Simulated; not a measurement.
Runs of the program on SiC (Moissanite 3C). Symmetry: F-43m, No. 216, cubic system. The conventional cell has a = 4.358 Å, b = 4.358 Å, c = 4.358 Å, α = 90.00°, β = 90.00°, γ = 90.00°. Around Si (site symmetry -43m) lie 4 C at 1.89 Å. C (site symmetry -43m) has 4 Si at 1.89 Å as nearest neighbours.

```tsv
task	level	cell	k mesh	cutoff (eV)	smearing	basis error allowed	mesh quality	gap on the mesh (eV)	pressure (GPa)	relaxed volume (Å³/atom)
relaxation of cell and atoms	revPBE+D4	relaxed	10 × 10 × 10	-	fermi-dirac 0.05 eV	0.001 eV/atom	not flagged	(c)	0.0	10.19
relaxation of cell and atoms	LDA	relaxed	10 × 10 × 10	-	fermi-dirac 0.05 eV	0.001 eV/atom	not flagged	1.30	0.0	10.14
band structure	PBEsol	as given	10 × 10 × 10	349	fermi-dirac 0.05 eV	0.001 eV/atom	not flagged	(a)	-0.2	-
single point	PBE	as given	4 × 4 × 4	318	fermi-dirac 0.06 eV	0.002 eV/atom	coarse	1.31	3.7	-
single point	PBE	as given	5 × 5 × 5	289	fermi-dirac 0.04 eV	0.004 eV/atom	coarse	1.81	(b)	-
```

Alike in all rows: potentials or basis all-electron LAPW, scalar-relativistic; no spin polarisation.

Task: Fill in the values left out.

Result: (a) 1.24; (b) 3.4; (c) 1.35.

Caveats: some runs use coarse meshes; an odd mesh through Γ misses points on the zone boundary, where band edges often lie (some runs).

Not every run made on this cell is shown here.

Wall-clock times with 2 atoms in the input: PBE single point (2 runs), 1.8 to 1.9 s each; PBEsol band structure, 10 s; revPBE+D4 cell relaxation, 19 s; LDA cell relaxation, 41 s. They ran on one thread of Arm Neoverse V1 or Intel Xeon at 2.5 GHz (Skylake/Cascade Lake). The times give a sense of scale, and aren't a controlled comparison. The hosts were shared, so the times are rough. The program was a development build.
